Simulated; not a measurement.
# TlBr (Pm-3m) under strain

A 2-atom cell of TlBr started from a crystallographic database, relaxed with r2SCAN+rVV10 in a plane-wave code. Space group Pm-3m (No. 221), cubic; a = 3.946 Å in the conventional setting, 30.73 Å³ an atom. Around Tl lie 8 Br at 3.42 Å; around Br lie 8 Tl at 3.42 Å.

The axes x, y and z are those of this cell:
```yaml
crystal:
  lattice:
    - [3.94619, 0.00000, 0.00000]
    - [0.00000, 3.94619, 0.00000]
    - [0.00000, 0.00000, 3.94619]
  atoms:
    - { symbol: Tl, position: [0.00000, 0.00000, 0.00000] }
    - { symbol: Br, position: [0.50000, 0.50000, 0.50000] }
```

Unstrained: PBE gives a direct gap of 1.785 eV at X. The r2SCAN gap is direct at X: 2.229 eV. The HSE06 gap is direct at X: 2.462 eV. Meshes: PBE 6×6×6, r2SCAN 6×6×6, HSE06 4×4×4. Strains are changes of length per length. After each strain the atoms were relaxed again with r2SCAN+rVV10 in this cell and within any symmetry left, so distortions that break it or need a larger cell weren't tested; points keep the names that they have in the unstrained zone. (Simulation; spin polarisation is off.)

Changes of the least gap in eV (an overlap counts as a negative gap):
```json
{"strain": "uniaxial +5.45 % along z", "volume change (%)": "+5.5", "space group": "P4/mmm", "PBE": "-0.067", "r2SCAN": "-0.082", "HSE06": "-0.058", "G0W0@PBE (mesh)": "-0.04"}
{"strain": "uniaxial +5.19 % along y", "volume change (%)": "+5.2", "space group": "P4/mmm", "PBE": "-0.064", "r2SCAN": "-0.078", "HSE06": "-0.055", "G0W0@PBE (mesh)": "-0.04"}
{"strain": "biaxial +1.69 % in x and y, z held", "volume change (%)": "+3.4", "space group": "P4/mmm", "PBE": "+0.012", "r2SCAN": "+0.004", "HSE06": "+0.022", "G0W0@PBE (mesh)": "+0.04"}
{"strain": "isotropic -2.05 % on every length", "volume change (%)": "-6.0", "space group": "Pm-3m", "PBE": "-0.185", "r2SCAN": "-0.178", "HSE06": "-0.217", "G0W0@PBE (mesh)": "-0.26"}
```
Unstrained, G0W0@PBE with 256 empty bands, a screening cutoff of 150 eV and a 4×4×4 mesh gives 2.81 eV on its mesh; the band count follows the volume. No extrapolation in bands, cutoff or mesh was made for G0W0.

Uniaxial +5.45 % along z, other directions held. HSE06: the gap goes from 2.462 to 2.404 eV (-0.058 eV); the edges move from X to X → X [(0, 1/2, 0)]; the X points, equivalent before, split by 169 meV, and the valence top lies at those like (0, 0, 1/2); the X points, equivalent before, split by 352 meV, and the conduction bottom lies at those like (0, 1/2, 0). Stress change with PBE, compression positive: xx -0.95, yy -0.95, zz -2.24 GPa.

Uniaxial +5.19 % along y, other directions held. HSE06: the gap goes from 2.462 to 2.407 eV (-0.055 eV); the edges move from X to X → X [(0, 0, 1/2)]; the X points, equivalent before, split by 161 meV, and the valence top lies at those like (0, 1/2, 0); the X points, equivalent before, split by 336 meV, and the conduction bottom lies at those like (0, 0, 1/2). Stress change with PBE, compression positive: xx -0.91, yy -2.14, zz -0.91 GPa.

Biaxial +1.69 % in x and y, z held. HSE06: the gap goes from 2.462 to 2.484 eV (+0.022 eV); the edges move from X to X → X [(0, 0, 1/2)]; the X points, equivalent before, split by 50 meV, and the valence top lies at those like (0, 1/2, 0); the X points, equivalent before, split by 106 meV, and the conduction bottom lies at those like (0, 0, 1/2). Stress change with PBE, compression positive: xx -1.05, yy -1.05, zz -0.63 GPa.

Isotropic -2.05 % on every length. HSE06: the gap goes from 2.462 to 2.245 eV (-0.217 eV). Stress change with PBE, compression positive: xx +2.10, yy +2.10, zz +2.10 GPa. For HSE06, dE_g/d ln V = 3.5 eV over this step.

Spin-orbit coupling is left out; in compounds of Pb, Bi, Tl or Hg it can lower a gap by up to about 1 eV, split its edges or invert the bands.

The meshes of the hybrids are coarse, so their gaps aren't converged to the digits shown.

With a shallow d shell on the cation, G0W0 converges slowly in bands and cutoff, so these values are in doubt.

Cost: 20 timed runs behind this (inputs of 2 atoms) took 0.74 to 48 s of wall time each (median 8.1 s), on 4 threads of Intel Xeon Platinum 8488C (Sapphire Rapids). Of these: PBE single point (5 runs), 0.74 to 1.1 s each; r2SCAN single point (5 runs), 1.4 to 2.1 s each; HSE06 single point (5 runs), 14 to 18 s each. Launch command: `dft run input.yaml --threads 4 --pin off --max-ram 4608MiB --backend cpu --events-out ev --progress --plain --runs-dir out`. The times give a sense of scale, and aren't a controlled comparison. The hosts were shared, so the times are rough. The program was a development build.
